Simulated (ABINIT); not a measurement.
**SnS in ABINIT: the effect of functional**

The system is SnS.

```
Sn S
1.0
     0.00000    3.26514    3.26514
     3.26514    0.00000    3.26514
     3.26514    3.26514    0.00000
Sn S
1 1
Direct
  0.00000 0.00000 0.00000
  0.25000 0.25000 0.25000
```

Measurements of this composition are mostly on another form, of space group No. 62.

Alike in all runs:

| Item | Value |
| --- | --- |
| Program | ABINIT 10.8.3 (patched build) |
| Task | band structure |
| Potentials or basis | JTH PAW PBE v2.0 |
| Cutoff | 707 eV |
| k mesh | 7 × 7 × 7 |
| Occupations | fermi-dirac, width 0.05 eV |
| Spin | no spin polarisation |

```csv
functional,gap on the mesh (eV)
LDA,0.29
PBEsol,0.32
BLYP,0.47
AM05,0.42
r2SCAN,0.46
SCAN,0.46
TB-mBJ,?
```

**Question.** What does the run with functional TB-mBJ give?

**Answer.** gap on the mesh 1.15 eV.

Caveats: spin-orbit coupling is left out, which moves the levels of the heavy elements; the mesh misses the band edges, which the band path finds closer together; the constant c of TB-mBJ comes from the pseudo density here, which moves gaps by up to 0.3 eV between sets of potentials (some runs).

Cost: 7 timed runs behind this (inputs of 2 atoms) took 2.6 to 14 min of wall time each (median 2.8 min), on one thread of Arm Neoverse V1. Of these: LDA band structure, 2.6 min; AM05 band structure, 2.8 min; SCAN band structure, 9.1 min; TB-mBJ band structure, 14 min. Each time covers all that its run computed. The hosts were shared with other jobs, which can slow a run.
